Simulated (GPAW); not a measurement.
The system is SbAs.

```
CELL_PARAMETERS angstrom
2.03271 1.17359 3.71659
-2.03271 1.17359 3.71659
0.00000 -2.34718 3.71659
ATOMIC_POSITIONS crystal
Sb 0.77090 0.77090 0.77090
As 0.22910 0.22910 0.22910
```

The cell is a database's computed one.

Base run:

```yaml
Program: GPAW 26.7.0
Functional: LDA
Potentials_or_basis: the program's PAW data sets (release 1.2.1) made for this functional
Cutoff: 600 eV
Basis: pw
k_mesh: 8 × 8 × 8
Occupations: fermi-dirac, width 0.05 eV
Spin: no spin polarisation
```

Its results: pressure -3.2 GPa; largest force 0.007 eV/Å.

Problem. The run is repeated on the same cell with these changes: functional from LDA to RPBE; band points from 100 to 60. What comes out?

Solution. Pressure 2.5 GPa; largest force 0.197 eV/Å.

Wall-clock times with 2 atoms in the input: RPBE band structure, 65 s; LDA band structure, 85 s. They ran on one thread of Arm Neoverse V1. This isn't a like-for-like benchmark. The hosts were shared with other jobs.
